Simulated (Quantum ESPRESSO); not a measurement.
## SbAs under changes of volume

One of the cells (26.599 Å³/atom); the others are scaled copies at fixed shape and fractional positions:

```
CELL_PARAMETERS angstrom
2.03271 1.17359 3.71659
-2.03271 1.17359 3.71659
0.00000 -2.34718 3.71659
ATOMIC_POSITIONS crystal
Sb 0.77090 0.77090 0.77090
As 0.22910 0.22910 0.22910
```

The cell is a database's computed one.

| Item | Value |
| --- | --- |
| Program | Quantum ESPRESSO 7.5 |
| Functional | LDA |
| Potentials or basis | PseudoDojo 0.4.1 SR LDA standard |
| Cutoff | 1143 eV |
| Density cutoff | 4572 eV |
| k mesh | 8 × 8 × 8 |
| Occupations | fermi-dirac, width 0.05 eV |
| Spin | no spin polarisation |

| volume (Å³/atom) | energy over the lowest point (meV/atom) | pressure (GPa) | largest force (eV/Å) |
| --- | --- | --- | --- |
| 25.003 | 0.88 | 1.0 | 0.401 |
| 25.535 | 0.00 | -0.5 | 0.260 |
| 26.067 | 3.80 | -1.8 | 0.130 |
| 26.599 | 11.79 | -3.0 | 0.011 |
| 27.131 | ? | ? | ? |
| 27.663 | 38.63 | -5.0 | 0.203 |
| 28.194 | 56.73 | -5.9 | 0.300 |

Question: What does the run at 27.131 Å³/atom give?

Answer: Energy over the lowest point 23.54 meV/atom; pressure -4.1 GPa; largest force 0.100 eV/Å.

Worked out: A Birch-Murnaghan fit of order 3 (a polynomial in V^(-2/3)) to the other rows has its minimum at 25.36 Å³/atom with B0 = V·E''(V) = 69 GPa and B' = 4.2 at fixed shape and positions, which overstates the stiffness. It gives 23.53 meV/atom at 27.131 Å³/atom, against the run's 23.54, and -dE/dV = -4.1 GPa, against -4.1.

Energies are extrapolated to zero smearing.

Timing: 7 timed runs behind this (LDA single point; inputs of 2 atoms) took 82 s to 1.8 min of wall time each (median 1.7 min), on one thread of Arm Neoverse V2. Launch command: `OMP_NUM_THREADS=1 pw.x -in pw.in > pw.out`. The hosts were shared with other jobs.
